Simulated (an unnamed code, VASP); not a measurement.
# Ga31NiP32 (Ni on the Ga site in GaP): VASP beside the unnamed code, part 2 of 2

Wanted: the spread between two codes on one cell, functional and k mesh. Of the first pair: The structure shown is the start of the unnamed-code relaxation below; VASP solves that cell, so the two are compared at the walk's first step.

VASP 6.6.1 and the unnamed code.

So far. Step 3 (VASP: single point, PBE, start cell, pair 1): The run ends at a pressure of 2.09 GPa, with forces up to 1.4 eV/Å.

**4. Side by side**

Known differences besides the potentials themselves: VASP starts from the moments at which the unnamed code ended; the cutoff is 420 eV in the unnamed code and 520 eV in VASP (PREC = Accurate, projectors in real space). Total energies have different zeros and are not compared.

Forces on 7 of the 64 atoms, those with the largest forces and the largest differences (eV/Å; atoms numbered as in POSCAR):

| atom | unnamed code x, y, z | VASP x, y, z |
| --- | --- | --- |
| Ga16 | 0.983, -0.421, -0.003 | 0.979, -0.426, 0.000 |
| Ga18 | 0.909, -0.413, -0.414 | 0.913, -0.411, -0.421 |
| Ga26 | -0.952, -0.333, 0.533 | -0.955, -0.330, 0.532 |
| P39 | 0.689, -0.657, -0.849 | 0.680, -0.645, -0.834 |
| P42 | 0.929, 0.770, 0.621 | 0.925, 0.752, 0.614 |
| P49 | -0.855, 0.960, -0.573 | -0.842, 0.957, -0.571 |
| P60 | -0.924, -0.639, 0.901 | -0.908, -0.633, 0.905 |

The forces differ by 5.4 meV/Å r.m.s., which is 1.3 % of the r.m.s. force of 0.419 eV/Å (both taken over all components). Moments aren't recorded for both runs of this pair, so they may hold unlike magnetic states. The cell carries a charge of -2 e against a uniform background, so its pressure also hangs on how the neutralising background is counted, and in a defect's cell a gap may be the spacing between its levels.

**5. The unnamed code: relaxation, PBE**

This run makes the geometry at which the two programs are then compared.

The structure compared here is the end of the unnamed-code relaxation.

This is the run of step 2 again, met here at its other cell.

**6. VASP: single point, PBE, relaxed atoms in a fixed cell, pair 2**

The same cell, functional, mesh and smearing now go to VASP, with its own data sets.

Contents of INCAR:

```
SYSTEM = Ga31NiP32
PREC = Accurate
ENCUT = 520
EDIFF = 1E-06
NELM = 200
ISMEAR = -1
SIGMA = 0.01
LREAL = Auto
ALGO = Normal
GGA = PE
NELECT = 575
NBANDS = 333
ISPIN = 2
MAGMOM = 0 0 0 0 0 0 0 0 0 -0 0 0 0 0 0 0 0 0 -0 0 0 0 0 0 0 -0 -0 -0 0 0 -0 0 0 0 0 0 0 0.01 0.01 0.01 0.01 0.05 0.01 0 0 0 0 0.01 0.02 0.01 0 0 0 0 0 0 0 0 0 0.02 0.01 0.01 0 0.51
LASPH = .TRUE.
LMAXMIX = 4
LORBIT = 11
LWAVE = .FALSE.
LCHARG = .FALSE.
ISIF = 2
ISYM = 0
NUPDOWN = 1
GGA_COMPAT = .FALSE.
```

Contents of POSCAR:

```
Ga31NiP32
1.0
   11.0102569700      0.0000000000      0.0000000000
    0.0000000000      0.0000000000    -11.0102569700
    0.0000000000     11.0102569700      0.0000000000
Ga P Ni
31 32 1
Direct
    0.9994800000      0.0001100000      0.9998600000
    0.9996800000      0.2508700000      0.2503600000
    0.2505800000      0.0001700000      0.2508100000
    0.2498900000      0.2506300000      0.0002600000
    0.9994600000      0.9999400000      0.4998000000
    0.9986000000      0.2508500000      0.7491400000
    0.2498900000      0.9996800000      0.7493100000
    0.2521500000      0.2529500000      0.5045000000
    0.9994600000      0.5001900000      0.0000500000
    0.9998300000      0.7493700000      0.2506100000
    0.2545500000      0.5035100000      0.2548900000
    0.2505900000      0.7491500000      0.9997900000
    0.9994500000      0.5003500000      0.4995900000
    0.9997300000      0.7495900000      0.7491100000
    0.2522000000      0.4954600000      0.7469400000
    0.2546500000      0.7450200000      0.4964600000
    0.4994700000      0.9999600000      0.0000400000
    0.5037400000      0.2542800000      0.2537500000
    0.7488900000      0.0002100000      0.2502300000
    0.7485000000      0.2511300000      0.9990900000
    0.4994400000      0.0002400000      0.4996000000
    0.4945300000      0.2542000000      0.7457900000
    0.7485200000      0.0009000000      0.7488400000
    0.7446500000      0.2551500000      0.4953700000
    0.4994200000      0.5003600000      0.9997200000
    0.4963200000      0.7455600000      0.2543800000
    0.7463600000      0.4961600000      0.2529400000
    0.7489400000      0.7497900000      0.9997800000
    0.5038000000      0.7462300000      0.7457600000
    0.7447200000      0.5046600000      0.7449100000
    0.7464600000      0.7471100000      0.5038600000
    0.1247800000      0.1249900000      0.1253800000
    0.1257400000      0.3751300000      0.3753200000
    0.3747300000      0.1268200000      0.3752600000
    0.3748800000      0.3752500000      0.1259800000
    0.1239000000      0.1247900000      0.6249000000
    0.1239300000      0.3750900000      0.8751600000
    0.3745300000      0.1252100000      0.8747400000
    0.3793400000      0.3824300000      0.6174200000
    0.1256400000      0.6244400000      0.1257800000
    0.1256700000      0.8741700000      0.3755400000
    0.3855100000      0.6152500000      0.3845800000
    0.3751800000      0.8742700000      0.1256900000
    0.1257700000      0.6246300000      0.6248100000
    0.1248000000      0.8745900000      0.8749800000
    0.3747600000      0.6247000000      0.8731200000
    0.3749300000      0.8739600000      0.6247100000
    0.6241500000      0.1256300000      0.1248800000
    0.6160900000      0.3852700000      0.3812600000
    0.8738600000      0.1258800000      0.3751500000
    0.8743700000      0.3753400000      0.1246300000
    0.6237000000      0.1271300000      0.6242100000
    0.6237100000      0.3757700000      0.8728400000
    0.8739600000      0.1253700000      0.8746200000
    0.8727900000      0.3757900000      0.6242100000
    0.6246500000      0.6249800000      0.1257200000
    0.6246500000      0.8742000000      0.3750100000
    0.8733500000      0.6251400000      0.3748400000
    0.8745700000      0.8748600000      0.1251600000
    0.6163100000      0.6188100000      0.6148100000
    0.6241800000      0.8751400000      0.8743800000
    0.8739300000      0.6248500000      0.8741500000
    0.8744300000      0.8753800000      0.6246700000
    0.4999000000      0.4970800000      0.5031400000
```

Contents of KPOINTS:

```
Points of the shifted mesh
8
Reciprocal
 0.2500000000  0.2500000000  0.2500000000 1
 0.2500000000  0.2500000000  0.7500000000 1
 0.2500000000  0.7500000000  0.2500000000 1
 0.2500000000  0.7500000000  0.7500000000 1
 0.7500000000  0.2500000000  0.2500000000 1
 0.7500000000  0.2500000000  0.7500000000 1
 0.7500000000  0.7500000000  0.2500000000 1
 0.7500000000  0.7500000000  0.7500000000 1
```

PAW data sets: Ga_d, P and Ni (PBE family, release 64).

The run is started by

```bash
$ export OMP_NUM_THREADS=3
$ mpirun -np 1 vasp_std
```

Numbers of over 12 decimals in the logs are rounded to 6 here.

The program printed:

```text
[... set-up lines as in an earlier step ...]
 entering main loop
       N       E                     dE             d eps       ncg     rms          rms(c)
DAV:   1     0.798095963729E+04    0.79810E+04   -0.22240E+05 10776   0.253E+03
DAV:   2     0.173380608505E+04   -0.62472E+04   -0.60704E+04 10656   0.745E+02
DAV:   3    -0.540821052867E+02   -0.17879E+04   -0.16716E+04 12871   0.255E+02
DAV:   4    -0.274317857048E+03   -0.22024E+03   -0.21522E+03 12774   0.837E+01
DAV:   5    -0.293025263209E+03   -0.18707E+02   -0.18598E+02 16456   0.254E+01BRMIX: very serious problems
 the old and the new charge density differ
 old charge density:   573.00000 new  574.99999
    0.272E+01
DAV:   6    -0.289728030179E+03    0.32972E+01   -0.84597E+01 14024   0.319E+01    0.316E+01
DAV:   7    -0.282714351878E+03    0.70137E+01   -0.30584E+01 12912   0.260E+01    0.132E+01
DAV:   8    -0.287690512754E+03   -0.49762E+01   -0.30986E+01 14368   0.146E+01    0.352E+01
DAV:   9    -0.283529230487E+03    0.41613E+01   -0.13410E+01 13200   0.973E+00    0.566E+00
[...]
DAV:  25    -0.283435823203E+03    0.14498E-06   -0.70089E-05 11656   0.229E-02    0.311E-02
DAV:  26    -0.283435821127E+03    0.20761E-05   -0.95487E-06 10288   0.972E-03    0.238E-02
DAV:  27    -0.283435821713E+03   -0.58594E-06   -0.24227E-06  7048   0.748E-03
   1 F= -.28343582E+03 E0= -.28343387E+03  d E =-.389527E-02  mag=     1.0000
```

OUTCAR, selected parts (step 6):

```text
  FREE ENERGIE OF THE ION-ELECTRON SYSTEM (eV)
  ---------------------------------------------------
  free  energy   TOTEN  =      -283.4358217126 eV

  energy  without entropy=     -283.4319264397  energy(sigma->0) =     -283.43387408

 magnetization (x)
# of ion       s       p       d       tot
------------------------------------------
    1       -0.000   0.000   0.000   0.000
    2       -0.000   0.000   0.000   0.000
    3       -0.000   0.000   0.000   0.000
    4       -0.000   0.000   0.000   0.000
    5       -0.000   0.002   0.001   0.002
    6       -0.000   0.001   0.000   0.001
    7       -0.000   0.000   0.000   0.000
    8       -0.000   0.002   0.000   0.002
    9       -0.000   0.002   0.001   0.002
   10       -0.000  -0.000   0.000  -0.000
   11       -0.000   0.002   0.002   0.004
   12       -0.000   0.000   0.000   0.000
   13       -0.000   0.000   0.000   0.000
[...]
--------------------------------------------------
tot          0.016   0.237   0.508   0.762

[... 1 part as in an earlier step ...]
```

The run ends at a pressure of 1.79 GPa, with forces up to 0.019 eV/Å.

**7. Comparison**

What differs besides the data sets and the points named for the pairs above, as far as they apply: site moments are counted in spheres of each program's own size. Total energies have different zeros and are not compared.

Compared:

| quantity | unnamed code | VASP | difference |
| --- | --- | --- | --- |
| total moment, fixed by the input (μB) | 1.00 | 1.00 | 0.00 |
| moment on Ni64 (μB) | 0.51 | 0.53 | -0.02 |

VASP's last cycles still show a density residual of 2e-03, so its state may not be settled. The cell carries a charge of -2 e against a uniform background, so its pressure also hangs on how the neutralising background is counted, and in a defect's cell a gap may be the spacing between its levels.

**8. Outcome**

- r.m.s. force difference (single point, PBE, start cell, pair 1): 1.3 % of the r.m.s. force
- difference in moment on Ni64 (single point, PBE, relaxed atoms in a fixed cell, pair 2): -0.015 μB

What this shows: The r.m.s. force difference is 1.3 % of the r.m.s. force (single point, PBE, start cell, pair 1), within the 3 % picked in this series as the mark of a large difference. The data sets hold unlike numbers of valence electrons (583 in the unnamed code and 575 in VASP), so part of the differences may come from the potentials. How closely two codes agree says nothing of how well the functional describes the real material.

[Lines on the potential files, build, host, timing and source positions are cut from VASP's logs without a mark.]

[Logs are printed without paths, hosts, clocks, repeated set-up lines and the standing remarks that a program may print on its own settings, such as how far it seeks lower states.]

[Hosts, paths, dates, database ids (printed as entryN), source tags and the programs' standing remarks are cut or masked in the printed files.]

[VASP runs that did not converge can be left out without a line of their own.]
